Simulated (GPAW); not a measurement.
# Al (Fm-3m) in GPAW: settings compared

The runs below take Al through equation of state, band structure, with r2SCAN+D3(BJ), PW91, LDA.

Everything below comes from runs of GPAW 26.7.0. Logs are shortened: lines on timing, memory, paths and dates and some standing lists are left out, and cuts for length are marked. The log counts tension as positive stress, the text compression.

**Experimental background.**

From “The interpretation of polycrystalline coherent inelastic neutron scattering from aluminium”, 2013, pmc:3831299, for a bulk crystal of Al: bulk modulus 76.9 GPa.

The runs below are set against these values where they give the same quantity.

### 1 The crystal as given

Symmetry: Fm-3m, No. 225, cubic system. Conventional cell: a = 4.050 Å, b = 4.050 Å, c = 4.050 Å, α = 90.00°, β = 90.00°, γ = 90.00°. Al (site symmetry m-3m) is surrounded by 12 Al at 2.86 Å.

### 2 Equation of state, r2SCAN+D3(BJ)

The input, run.py:

```python
import spglib
from ase import Atoms
from ase.calculators.mixing import SumCalculator
from ase.eos import EquationOfState
from ase.io import Trajectory, read
from ase.units import GPa
from dftd3.ase import DFTD3
from gpaw import GPAW, PW

atoms = read('Al.cif')
cell, positions, numbers = spglib.find_primitive(
    (atoms.cell[:], atoms.get_scaled_positions(), atoms.numbers), symprec=1e-4)
atoms = Atoms(numbers, cell=cell, scaled_positions=positions, pbc=True)

traj = Trajectory('eos.traj', 'w')
volumes, energies = [], []
for x in [0.94, 0.96, 0.98, 1.0, 1.02, 1.04, 1.06]:
    a = atoms.copy()
    a.set_cell(atoms.cell * x**(1 / 3), scale_atoms=True)
    calc = GPAW(mode=PW(600),
                xc='MGGA_X_R2SCAN+MGGA_C_R2SCAN',
                kpts={'size': (11, 11, 11), 'gamma': True},
                occupations={'name': 'fermi-dirac', 'width': 0.05},
                nbands=7,
                convergence={'density': 1e-05, 'energy': 1e-05},
                maxiter=150,
                txt=f'eos-{x:.2f}.txt')
    a.calc = SumCalculator([calc, DFTD3(method='r2scan', damping='d3bj')])
    energies.append(a.get_potential_energy())
    volumes.append(a.get_volume())
    p = -a.get_stress()[:3].mean() / GPa
    calc.write(f'eos-{x:.2f}.gpw')
    traj.write(a)
    print(f'{x:.2f} {volumes[-1]:10.4f} A^3 {energies[-1]:14.6f} eV {p:9.3f} GPa', flush=True)

v0, e0, B = EquationOfState(volumes, energies, eos='birchmurnaghan').fit()
print(f'V0 = {v0:.4f} A^3, E0 = {e0:.6f} eV, B0 = {B / GPa:.2f} GPa')
```

The input, Al.cif:

```cif
data_Al
_cell_length_a 4.04961000
_cell_length_b 4.04961000
_cell_length_c 4.04961000
_cell_angle_alpha 90.00000000
_cell_angle_beta 90.00000000
_cell_angle_gamma 90.00000000
_space_group_name_H-M_alt 'Fm-3m'
_space_group_name_Hall '-F 4 2 3'
_space_group_IT_number 225
loop_
_space_group_symop_operation_xyz
'x,y,z'
'-x,-y,-z'
'-y,x,z'
'y,-x,-z'
'-x,-y,z'
'x,y,-z'
'y,-x,z'
'-y,x,-z'
'x,-y,-z'
'-x,y,z'
'-y,-x,-z'
'y,x,z'
'-x,y,-z'
'x,-y,z'
'y,x,-z'
'-y,-x,z'
'z,x,y'
'-z,-x,-y'
'z,-y,x'
'-z,y,-x'
'z,-x,-y'
'-z,x,y'
'z,y,-x'
'-z,-y,x'
'-z,x,-y'
'z,-x,y'
'-z,-y,-x'
'z,y,x'
'-z,-x,y'
'z,x,-y'
'-z,y,x'
'z,-y,-x'
'y,z,x'
'-y,-z,-x'
'x,z,-y'
'-x,-z,y'
'-y,z,-x'
'y,-z,x'
'-x,z,y'
'x,-z,-y'
'-y,-z,x'
'y,z,-x'
'-x,-z,-y'
'x,z,y'
'y,-z,-x'
'-y,z,x'
'x,-z,y'
'-x,z,-y'
'x,y+1/2,z+1/2'
'-x,-y+1/2,-z+1/2'
'-y,x+1/2,z+1/2'
[... 62 lines left out ...]
'-z+1/2,-x,-y+1/2'
'z+1/2,-y,x+1/2'
'-z+1/2,y,-x+1/2'
'z+1/2,-x,-y+1/2'
'-z+1/2,x,y+1/2'
'z+1/2,y,-x+1/2'
'-z+1/2,-y,x+1/2'
'-z+1/2,x,-y+1/2'
'z+1/2,-x,y+1/2'
'-z+1/2,-y,-x+1/2'
'z+1/2,y,x+1/2'
'-z+1/2,-x,y+1/2'
'z+1/2,x,-y+1/2'
'-z+1/2,y,x+1/2'
'z+1/2,-y,-x+1/2'
'y+1/2,z,x+1/2'
'-y+1/2,-z,-x+1/2'
'x+1/2,z,-y+1/2'
'-x+1/2,-z,y+1/2'
'-y+1/2,z,-x+1/2'
'y+1/2,-z,x+1/2'
'-x+1/2,z,y+1/2'
'x+1/2,-z,-y+1/2'
'-y+1/2,-z,x+1/2'
'y+1/2,z,-x+1/2'
'-x+1/2,-z,-y+1/2'
'x+1/2,z,y+1/2'
'y+1/2,-z,-x+1/2'
'-y+1/2,z,x+1/2'
'x+1/2,-z,y+1/2'
'-x+1/2,z,-y+1/2'
'x+1/2,y+1/2,z'
'-x+1/2,-y+1/2,-z'
'-y+1/2,x+1/2,z'
'y+1/2,-x+1/2,-z'
'-x+1/2,-y+1/2,z'
'x+1/2,y+1/2,-z'
'y+1/2,-x+1/2,z'
'-y+1/2,x+1/2,-z'
'x+1/2,-y+1/2,-z'
'-x+1/2,y+1/2,z'
'-y+1/2,-x+1/2,-z'
'y+1/2,x+1/2,z'
'-x+1/2,y+1/2,-z'
'x+1/2,-y+1/2,z'
'y+1/2,x+1/2,-z'
'-y+1/2,-x+1/2,z'
'z+1/2,x+1/2,y'
'-z+1/2,-x+1/2,-y'
'z+1/2,-y+1/2,x'
'-z+1/2,y+1/2,-x'
'z+1/2,-x+1/2,-y'
'-z+1/2,x+1/2,y'
'z+1/2,y+1/2,-x'
'-z+1/2,-y+1/2,x'
'-z+1/2,x+1/2,-y'
'z+1/2,-x+1/2,y'
'-z+1/2,-y+1/2,-x'
'z+1/2,y+1/2,x'
'-z+1/2,-x+1/2,y'
'z+1/2,x+1/2,-y'
'-z+1/2,y+1/2,x'
'z+1/2,-y+1/2,-x'
'y+1/2,z+1/2,x'
'-y+1/2,-z+1/2,-x'
'x+1/2,z+1/2,-y'
'-x+1/2,-z+1/2,y'
'-y+1/2,z+1/2,-x'
'y+1/2,-z+1/2,x'
'-x+1/2,z+1/2,y'
'x+1/2,-z+1/2,-y'
'-y+1/2,-z+1/2,x'
'y+1/2,z+1/2,-x'
'-x+1/2,-z+1/2,-y'
'x+1/2,z+1/2,y'
'y+1/2,-z+1/2,-x'
'-y+1/2,z+1/2,x'
'x+1/2,-z+1/2,y'
'-x+1/2,z+1/2,-y'
loop_
_atom_site_label
_atom_site_type_symbol
_atom_site_symmetry_multiplicity
_atom_site_Wyckoff_symbol
_atom_site_fract_x
_atom_site_fract_y
_atom_site_fract_z
_atom_site_occupancy
Al1 Al 4 a 0.0000000000 0.0000000000 0.0000000000 1
```

Potentials or basis: GPAW PAW data sets (gpaw-data 1.2.1), pw.

Run with:

```console
$ OMP_NUM_THREADS=1 python run.py
```

What it wrote:

```text
__  _  _
 | _ |_)|_||  |
 |__||  | ||/\| - 26.7.0

Input parameters:
  mode=PW(ecut=600.0),
  convergence={'density': 1e-05, 'energy': 1e-05},
  kpts=MonkhorstPack(size=(11, 11, 11), gamma=True),
  maxiter=150,
  nbands=7,
  occupations=Occupations(name='fermi-dirac', width=0.05),
  xc=XC(name='MGGA_X_R2SCAN+MGGA_C_R2SCAN')

Diagonalizing LCAO Hamiltonian
Converting LCAO to pw mode

       Al

Atoms  # Å, Bohr magnetons
|   | symbol |        x |        y |        z |    initial magnetic moments |
|---|--------|----------|----------|----------|-----------------------------|
| 0 |     Al | 0.000000 | 0.000000 | 0.000000 | ( 0.0000,  0.0000,  0.0000) |

Unit cell  # Å
| periodic |        x |        y |        z |  lengths |    angles |
|----------|----------|----------|----------|----------|-----------|
|      yes | 0.000000 | 1.997439 | 1.997439 | 2.824806 | 60.000000 |
|      yes | 1.997439 | 0.000000 | 1.997439 | 2.824806 | 60.000000 |
|      yes | 1.997439 | 1.997439 | 0.000000 | 2.824806 | 60.000000 |

Number of symmetries: 48
Symmetry operations  # r_c * U_cc + t_c -> r_c
|    | kind |            matrix            |
|----|------|------------------------------|
|  0 |  σ   |  1, 0, 0,  1, 0,-1,  1,-1, 0 |
|  1 |  C2  |  1, 0, 0,  1,-1, 0,  1, 0,-1 |
|  2 |  E   |  1, 0, 0,  0, 1, 0,  0, 0, 1 |
|  3 |  σ   |  1, 0, 0,  0, 0, 1,  0, 1, 0 |
|  4 |  C4  |  1, 0,-1,  1, 0, 0,  1,-1, 0 |
|  5 |  S6  |  1, 0,-1,  1,-1, 0,  1, 0, 0 |
|  6 |  σ   |  1, 0,-1,  0, 1,-1,  0, 0,-1 |
|  7 |  C3  |  1, 0,-1,  0, 0,-1,  0, 1,-1 |
|  8 |  S6  |  1,-1, 0,  1, 0, 0,  1, 0,-1 |
|  9 |  C4  |  1,-1, 0,  1, 0,-1,  1, 0, 0 |
| 10 |  C3  |  1,-1, 0,  0,-1, 1,  0,-1, 0 |
| 11 |  σ   |  1,-1, 0,  0,-1, 0,  0,-1, 1 |
| 12 |  σ   |  0, 1, 0,  1, 0, 0,  0, 0, 1 |
| 13 |  C4  |  0, 1, 0,  0, 1,-1, -1, 1, 0 |
| 14 |  C3  |  0, 1, 0,  0, 0, 1,  1, 0, 0 |
| 15 |  S6  |  0, 1, 0, -1, 1, 0,  0, 1,-1 |
| 16 |  C2  |  0, 1,-1,  1, 0,-1,  0, 0,-1 |
| 17 |  σ   |  0, 1,-1,  0, 1, 0, -1, 1, 0 |
| 18 |  S4  |  0, 1,-1,  0, 0,-1,  1, 0,-1 |
| 19 |  C4  |  0, 1,-1, -1, 1, 0,  0, 1, 0 |
| 20 |  C3  |  0, 0, 1,  1, 0, 0,  0, 1, 0 |
| 21 |  σ   |  0, 0, 1,  0, 1, 0,  1, 0, 0 |
| 22 |  S6  |  0, 0, 1,  0,-1, 1, -1, 0, 1 |
| 23 |  C4  |  0, 0, 1, -1, 0, 1,  0,-1, 1 |
| 24 |  S4  |  0, 0,-1,  1, 0,-1,  0, 1,-1 |
| 25 |  C3  |  0, 0,-1,  0, 1,-1,  1, 0,-1 |
| 26 |  C2  |  0, 0,-1,  0,-1, 0, -1, 0, 0 |
| 27 |  S6  |  0, 0,-1, -1, 0, 0,  0,-1, 0 |
| 28 |  S4  |  0,-1, 1,  1,-1, 0,  0,-1, 0 |
| 29 |  C4  |  0,-1, 1,  0, 0, 1, -1, 0, 1 |
| 30 |  C2  |  0,-1, 1,  0,-1, 0,  1,-1, 0 |
| 31 |  σ   |  0,-1, 1, -1, 0, 1,  0, 0, 1 |
| 32 |  C3  |  0,-1, 0,  1,-1, 0,  0,-1, 1 |
| 33 |  S6  |  0,-1, 0,  0, 0,-1, -1, 0, 0 |
| 34 |  S4  |  0,-1, 0,  0,-1, 1,  1,-1, 0 |
| 35 |  C2  |  0,-1, 0, -1, 0, 0,  0, 0,-1 |
| 36 |  C2  | -1, 1, 0,  0, 1, 0,  0, 1,-1 |
| 37 |  S6  | -1, 1, 0,  0, 1,-1,  0, 1, 0 |
| 38 |  S4  | -1, 1, 0, -1, 0, 1, -1, 0, 0 |
| 39 |  C3  | -1, 1, 0, -1, 0, 0, -1, 0, 1 |
| 40 |  S6  | -1, 0, 1,  0, 0, 1,  0,-1, 1 |
| 41 |  C2  | -1, 0, 1,  0,-1, 1,  0, 0, 1 |
| 42 |  C3  | -1, 0, 1, -1, 1, 0, -1, 0, 0 |
| 43 |  S4  | -1, 0, 1, -1, 0, 0, -1, 1, 0 |
| 44 |  C2  | -1, 0, 0,  0, 0,-1,  0,-1, 0 |
| 45 |  i   | -1, 0, 0,  0,-1, 0,  0, 0,-1 |
| 46 |  σ   | -1, 0, 0, -1, 1, 0, -1, 0, 1 |
| 47 |  C2  | -1, 0, 0, -1, 0, 1, -1, 1, 0 |

BZ-sampling:
  Number of BZ points: 1331
  Number of IBZ points: 56

  Monkhorst-Pack size: [11, 11, 11]
  Monkhorst-Pack shift: [0, 0, 0]

K-points  # in reciprocal-cell coordinates
|     |                                coordinates |     weight |
|-----|--------------------------------------------|------------|
|   0 | (  0.00000000,   0.00000000,   0.00000000) | 0.00075131 |
|   1 | (  0.09090909,   0.09090909,   0.00000000) | 0.00450789 |
|   2 | (  0.09090909,   0.09090909,   0.09090909) | 0.00601052 |
|   3 | (  0.18181818,   0.09090909,   0.09090909) | 0.00901578 |
|   4 | (  0.18181818,   0.18181818,   0.00000000) | 0.00450789 |
|   5 | (  0.18181818,   0.18181818,   0.09090909) | 0.01803156 |
|   6 | (  0.18181818,   0.18181818,   0.18181818) | 0.00601052 |
|   7 | (  0.27272727,   0.18181818,   0.09090909) | 0.01803156 |
|   8 | (  0.27272727,   0.18181818,   0.18181818) | 0.01803156 |
|   9 | (  0.27272727,   0.27272727,   0.00000000) | 0.00450789 |
| ... |                                            |            |
|  55 | (  0.45454545,   0.45454545,   0.45454545) | 0.00601052 |

Plane wave coefficients: 542
Cutoff: 600.0 eV

Spin-components: 1 (collinear spins)
Bands:           7
Projectors:      5
Spin-degeneracy: 2
Datatype:        complex128

Parallelization:
  kpt:    1
  domain: 1
  band:   1

Density:
  Valence electrons: 3.0
  Components: 1
  Grid points: [16 16 16]
  Charge: 0.0  # |e|

Potential:
  Grid points: [16 16 16]

species:
  Al:
    name:    Aluminium
    Z:       13.0
    valence: 3
    core:    10
    charge:  0.0  # [|e|]
    compensation charges:
      type: gauss
      rc: 0.34  # [Å]
      lmax: 2
    cutoffs:
      filter: 1.91  # [Å]
      core: 2.36  # [Å]
    projectors
    | kind |    occ | energy [eV] | rcut [Å] |
    |------|--------|-------------|----------|
    |   3s |  2.000 |      -7.753 |    1.085 |
    |   3p |  1.000 |      -2.712 |    1.085 |
    |    s |        |      19.459 |    1.085 |
    |    p |        |      24.499 |    1.085 |
    |    d |        |       0.000 |    1.085 |

    Using partial waves for Al as LCAO basis

Reference energy: -6603.423265  # eV

eigensolver:
  PPCG
  Converge bands: occupied
  niter=2

density mixing:
  MSR1-Mixer
  Pratt-step length: 0.05
  Maximum mixing coefficient: 0.75
  Old densities: 10
  SVD Regularization: 0.005
  Good broyden scale: 1.0
  Trust region scale: 1.0
  Backstep threshold: 4.0
  History deletion threshold: 6.0
  Fourier metric: weight=20.0, sigma=0.015

occupation numbers:
  Fermi-Dirac:
    width: 0.0500  # eV

poisson solver:
  ecut: 4800.0  # eV

xc functional:
  name: MGGA_X_R2SCAN+MGGA_C_R2SCAN with 2 nearest neighbor stencil

convergence criteria:
- Maximum integral of absolute [dens]ity change: 1e-05 electrons / valence electron
- Maximum [total energy] change in last 3 cyles: 1e-05 eV / valence electron
- Maximum integral of absolute [eigenst]ate change: 4e-08 eV^2 / valence electron
maximum number of iterations: 150

SCF iterations
|iter     | |      energy | eigst |  dens |
|---------|-|-------------|-------|-------|
|iter:   1| |   -6.784747 | -0.09 |       |
|iter:   2| |   -6.642346 | -2.43 | -0.99 |
|iter:   3| |-2933.090709 | +3.34 | -0.96 |
|iter:   4| |   -6.101049 | +2.50 | +1.33 |
|iter:   5| |   -6.646110 | -0.85 | -1.75 |
|iter:   6| |   -6.645971 | -3.68 | -1.84 |
|iter:   7| |   -6.645733 | -3.83 | -2.07 |
|iter:   8| |   -6.645736 | -5.86 | -2.49 |
|iter:   9| |   -6.645737c| -6.73 | -3.38 |
|iter:  10| |   -6.645738c| -7.01 | -3.62 |
|iter:  11| |   -6.645738c| -8.22c| -4.05 |
|iter:  12| |   -6.645738c| -8.20c| -4.29 |
|iter:  13| |   -6.645738c| -8.25c| -4.90 |
|iter:  14| |   -6.645738c| -9.24c| -5.80c|

Converged in 14 steps
Energy contributions relative to reference atoms: (reference = -6603.423265)

Energy contributions:
  Kinetic:           1.921447
  Coulomb:           0.110026
  Zero:             -0.013592
  External:          0.000000
  Xc:               -8.661764
  Entropy:          -0.003710
  Spinorbit:         0.000000
  ----------------------------
  Free energy:      -6.647593
  Extrapolated:     -6.645738

dipole moment: (-6.831812, -6.831812, -6.831812)  # |e|*Ang

Fermi level: 7.511
Eigenvalues  # (at kpt = [0.000, 0.000, 0.000])
| band index |      eig [eV] | occ [0-2] |
|------------|---------------|-----------|
|          0 |        -4.590 |     2.000 |
|          1 |        21.118 |     0.000 |
|          2 |        21.118 |     0.000 |
|          3 |        21.118 |     0.000 |
|          4 |        23.224 |     0.000 |
|          5 |        23.224 |     0.000 |
|          6 |        23.224 |     0.000 |

No gap
No difference between direct/indirect transitions

Stress tensor  # eV/Ang^3
|         x |         y |         z |
|-----------|-----------|-----------|
| -0.000907 |  0.000000 | -0.000000 |
|  0.000000 | -0.000907 |  0.000000 |
| -0.000000 |  0.000000 | -0.000907 |

# Writing to eos-0.96.gpw (mode='')
```

Run time: 67 s. Hardware: 1 thread of AMD EPYC 9R45 (Zen 5), shared host; peak memory 0.34 GiB.

Results:

| Property | Result |
| --- | --- |
| Equilibrium volume | 15.68 Å³/atom (rough: see the caveat) |
| Bulk modulus | 95 GPa (rough) |

Energy against volume, from the lowest point:
```csv
volume (Å³/atom),energy (meV/atom)
15.607,0.00
15.939,1.18
16.271,6.19
16.603,14.63
16.935,26.12
17.267,40.36
17.599,57.04
```

Caveat: the minimum lies near or beyond the end of the volumes run; the PAW data sets were made with another functional, which shifts forces and pressure a little.

### 3 Equation of state, PW91

The input, run.py:

```python
from ase import Atoms
from ase.eos import EquationOfState
from ase.io import Trajectory
from ase.units import GPa
from gpaw import GPAW, PW, setup_paths

setup_paths.insert(0, '.')

atoms = Atoms(['Al'],
              cell=[[0.0, 2.024805, 2.024805],
                    [2.024805, 0.0, 2.024805],
                    [2.024805, 2.024805, 0.0]],
              scaled_positions=[[0.0, 0.0, 0.0]],
              pbc=True)

traj = Trajectory('eos.traj', 'w')
volumes, energies = [], []
for x in [0.94, 0.96, 0.98, 1.0, 1.02, 1.04, 1.06]:
    a = atoms.copy()
    a.set_cell(atoms.cell * x**(1 / 3), scale_atoms=True)
    calc = GPAW(mode=PW(600),
                xc='GGA_X_PW91+GGA_C_PW91',
                kpts={'size': (11, 11, 11), 'gamma': True},
                occupations={'name': 'fermi-dirac', 'width': 0.05},
                nbands=7,
                convergence={'density': 1e-05, 'energy': 1e-05},
                maxiter=150,
                txt=f'eos-{x:.2f}.txt')
    a.calc = calc
    energies.append(a.get_potential_energy(force_consistent=True))
    volumes.append(a.get_volume())
    p = -a.get_stress()[:3].mean() / GPa
    calc.write(f'eos-{x:.2f}.gpw')
    traj.write(a)
    print(f'{x:.2f} {volumes[-1]:10.4f} A^3 {energies[-1]:14.6f} eV {p:9.3f} GPa', flush=True)

v0, e0, B = EquationOfState(volumes, energies, eos='birchmurnaghan').fit()
print(f'V0 = {v0:.4f} A^3, E0 = {e0:.6f} eV, B0 = {B / GPa:.2f} GPa')
```

Potentials or basis: PAW data sets generated in the run's folder for this functional, pw.

Run with:

```console
$ gpaw-setup -f GGA_X_PW91+GGA_C_PW91 Al
$ OMP_NUM_THREADS=1 python run.py
```

It took 16 s on 1 thread of AMD EPYC 9R45 (Zen 5), shared host; peak memory 0.17 GiB.

The run converged. Its results:

```
Equilibrium volume                      : 16.63 Å³/atom
Bulk modulus                            : 76 GPa
Pressure derivative of the bulk modulus : 4.5
```

Energy against volume, from the lowest point:
```tsv
volume (Å³/atom)	energy (meV/atom)
15.607	16.67
15.939	7.31
16.271	1.88
16.603	0.00
16.935	1.29
17.267	5.43
17.599	12.09
```

(Part 1 of 2 ends here.)
